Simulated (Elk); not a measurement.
KTaO3:

```
Ta K O
1.0
     3.98830    0.00000    0.00000
     0.00000    3.98830    0.00000
     0.00000    0.00000    3.98830
Ta K O
1 1 3
Direct
  0.00000 0.00000 0.00000
  0.50000 0.50000 0.50000
  0.00000 0.00000 0.50000
  0.00000 0.50000 0.00000
  0.50000 0.00000 0.00000
```

Base run:

- Program: Elk 11.2.3 (patched build)
- Functional: PBEsol
- Potentials or basis: APW+lo
- rgkmax: 8
- k mesh: 7 × 7 × 7
- Occupations: fermi-dirac, width 0.05 eV
- Spin: no spin polarisation

Its results: band gap on the k mesh 2.19 eV, indirect (least direct gap 2.75 eV).

**Question.** The run is repeated on the same cell with these changes: functional from PBEsol to LDA. What comes out?

**Answer.** Band gap on the k mesh 2.13 eV, indirect (least direct gap 2.69 eV).

Caveats: spin-orbit coupling is left out, which moves the levels of the heavy elements.

A k mesh can miss the band edges.

Wall times with 5 atoms in the input: LDA band structure, 24 s; PBEsol band structure, 25 s. They ran on 8 threads of Intel Xeon 6975P-C (Granite Rapids). The times give a sense of scale, and aren't a controlled comparison. The hosts were shared with other jobs.
